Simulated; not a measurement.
# Trial inputs on MgSc

The reference input for the program (plane-wave DFT with PAW):

```yaml
crystal:
  lattice:
    - [3.59645124, 0.0, 0.0]
    - [0.0, 3.59645124, 0.0]
    - [0.0, 0.0, 3.59645124]
  atoms:
    - { symbol: Mg, position: [0.0, 0.0, 0.0] }
    - { symbol: Sc, position: [0.5, 0.5, 0.5] }
basis:
  ecutwfc: 420
kpoints:
  mp_grid: { grid: [4, 4, 4] }
hamiltonian:
  xc: pbe
scf:
  occupations: { method: gaussian, width: 0.1 }
output:
  forces: true
  stress: true
  eigenvalues: true
```

Command:

```bash
dft run input.yaml --threads 1 --pin off --max-ram 1331MiB --backend cpu --events-out ev --progress --plain --runs-dir out
```

The run converges in 6 SCF iterations on 10 irreducible k-points: pressure 0.37 GPa, no gap.

These settings were drawn at random to show what each does; none of the numbers is a converged property of the crystal. Each trial's input is given as a difference from the reference's; energies are extrapolated to zero smearing where there is one, and pressure is positive in compression. Charged cells sit in a uniform background, and their pressures hang on that convention.

Trial 1:

```diff
 crystal:
   atoms:
-    - { symbol: Sc, position: [0.5, 0.5, 0.5] }
+    - { symbol: Sc, position: [0.5, 0.5, 0.5], spin: -3.0 }
 basis:
-  ecutwfc: 420
+  ecutwfc: high
 scf:
+  lower_state_search: "off"
+  max_iter: 87
 output:
+  populations: true
+magnetization:
+  spin_polarized: true
```

The program refuses the input:

```text
Error: YAML parse error: error: line 10 column 12: expected `<number> [<unit>]`, got `high`
```

Next try, with these keys changed back:

```diff
 basis:
-  ecutwfc: high
+  ecutwfc: 420
```

The run converges in 19 SCF iterations on 10 irreducible k-points: energy 0.66 meV per atom below the reference, pressure 0.35 GPa, no gap, cell moment -0.21 μB. It warns that the starting moments were lost.

Trial 2:

```diff
 basis:
+  xc_grid: 2
 kpoints:
-  mp_grid: { grid: [4, 4, 4] }
+  mp_grid: { grid: [3, 2, 2] }
 scf:
-  occupations: { method: gaussian, width: 0.1 }
+  occupations: { method: methfessel_paxton, width: "0.02 Ry" }
+  self_checks: high
```

The run converges in 6 SCF iterations on 6 irreducible k-points: energy 163 meV per atom below the reference, pressure -0.64 GPa, no gap. It warns that the mesh lowers the symmetry.

Trial 3:

```diff
+total_charge: 0.1
-basis:
-  ecutwfc: 420
+basis: {}
 kpoints:
-  mp_grid: { grid: [4, 4, 4] }
+  mp_grid: { grid: [4, 3, 2] }
 scf:
-  occupations: { method: gaussian, width: 0.1 }
+  occupations: { method: gaussian }
+  n_extra_bands: 5
+  convergence: { dr2_threshold: "1e-3 eV" }
```

The run converges in 6 SCF iterations on 12 irreducible k-points: pressure 1.03 GPa (with the neutralising background of the charged cell), no gap. It warns that the SCF threshold is loose for the forces; that the SCF threshold is loose for the stress; that the mesh lowers the symmetry.

Trial 4:

```diff
 basis:
+  precision: f64
 kpoints:
+  band_path: { path: [VBM, CBM], npoints: 5 }
 hamiltonian:
-  xc: pbe
+  xc: pbesol
```

The run converges in 6 SCF iterations on 10 irreducible k-points: pressure -1.09 GPa, no gap.

Trial 5:

```diff
 hamiltonian:
-  xc: pbe
+  xc: lda
```

The run converges in 6 SCF iterations on 10 irreducible k-points: pressure -3.18 GPa, no gap.

Trial 6:

```diff
 basis:
-  ecutwfc: 420
+  ecutwfc: 560
+  ecutrho_ratio: 8
+  xc_grid: 2
 scf:
-  occupations: { method: gaussian, width: 0.1 }
+  occupations: { method: fermi_dirac, width: "300 K" }
+  max_iterations: 100
+  max_iter: 91
```

The program refuses the input:

```text
Error: YAML parse error: error: line 19 column 3: unknown field `max_iterations`, expected one of max_iter, algorithm, n_extra_bands, self_checks, convergence, lower_state_search, omitted_lower_state_checks, lower_solution_reach, mixing, occupations, eigensolver, initial_density, exx
```

Next try, without the unknown key:

```diff
 scf:
-  max_iterations: 100
```

The run converges in 6 SCF iterations on 10 irreducible k-points: energy 0.02 meV per atom above the reference, pressure 0.39 GPa, no gap.

Trial 7:

```diff
 basis:
-  ecutwfc: 420
+  ecutwfc: 350
 hamiltonian:
+  hubbard: { sites: [{ species: Sc, l: d, u_eff: 1.8 }] }
 scf:
+  n_extra_bands: 30
+  convergence: { dr2_threshold: "1e-2 eV" }
```

The run converges in 5 SCF iterations on 10 irreducible k-points: pressure 1.94 GPa, no gap. It warns that the cutoff lies under the recommended one, 420 eV for these potentials; that the count of filled bands differs between k-points; that the SCF threshold is loose for the forces; that the SCF threshold is loose for the stress. Under a U the state reached may not be the lowest.

Trial 8:

```diff
 basis:
-  ecutwfc: 420
+  ecutwfc: 300
 kpoints:
-  mp_grid: { grid: [4, 4, 4] }
+  mp_grid: { grid: [4, 3, 1], shift: [0, 0, 0.5] }
 output:
+  optics: { e_range: [0, 10], sigma: 0.2 }
+magnetization:
+  spin_polarized: true
+  initial_magnetization: 6.0
+  spin_locking: { lock_magnetization: hard }
```

The run converges in 17 SCF iterations on 6 irreducible k-points: energy 9.57 eV per atom above the reference, pressure 8.05 GPa, no gap, cell moment 6.00 μB. It warns that the cutoff lies under the recommended one, 420 eV for these potentials; that an atom started with the most moment that its open shells hold, not with the one typed; that optics were asked on partly filled bands; that the mesh lowers the symmetry.

Trial 9:

```diff
+total_charge: -0.1
 hamiltonian:
-  xc: pbe
+  xc: lda
 scf:
+  eigensolver: { kind: lobpcg }
+  max_iter: 81
```

The program refuses the input:

```text
Error: YAML parse error: error: line 18 column 24: unknown variant `lobpcg`, expected one of auto, dense, davidson, support_functions
```

Next try, with these keys changed back:

```diff
 scf:
-  eigensolver: { kind: lobpcg }
```

The run converges in 6 SCF iterations on 10 irreducible k-points: pressure -4.83 GPa (with the neutralising background of the charged cell), no gap.

Trial 10 (volume scaled):

```diff
 crystal:
   lattice:
-    - [3.59645124, 0.0, 0.0]
-    - [0.0, 3.59645124, 0.0]
-    - [0.0, 0.0, 3.59645124]
+    - [4.0892778631, 0.0, 0.0]
+    - [0.0, 4.0892778631, 0.0]
+    - [0.0, 0.0, 4.0892778631]
 kpoints:
-  mp_grid: { grid: [4, 4, 4] }
+  mp_grid: { grid: [3, 3, 1], shift: [0.5, 0.5, 0.5] }
 hamiltonian:
+  dispersion: none
 scf:
+  n_extra_bands: 20
+  max_iter: 60
```

The run converges in 7 SCF iterations on 3 irreducible k-points: pressure -8.39 GPa, no gap. It warns that the mesh lowers the symmetry.

Trial 11:

```diff
 basis:
-  ecutwfc: 420
+  ecutwfc: 280
 scf:
+  n_extra_bands: 8
```

The run converges in 6 SCF iterations on 10 irreducible k-points: energy 62.8 meV per atom above the reference, pressure 0.30 GPa, no gap. It warns that the cutoff lies under the recommended one, 420 eV for these potentials.

Wall times with 2 atoms in the input, where recorded: LDA single point (2 runs), 1.2 to 2 s each; PBE single point (8 runs), 1.3 to 22 s each; PBE+U single point, 3 s; PBEsol single point, 8.8 s. They ran on one thread (processor not recorded). The times give a sense of scale, and aren't a controlled comparison. The program was a development build.
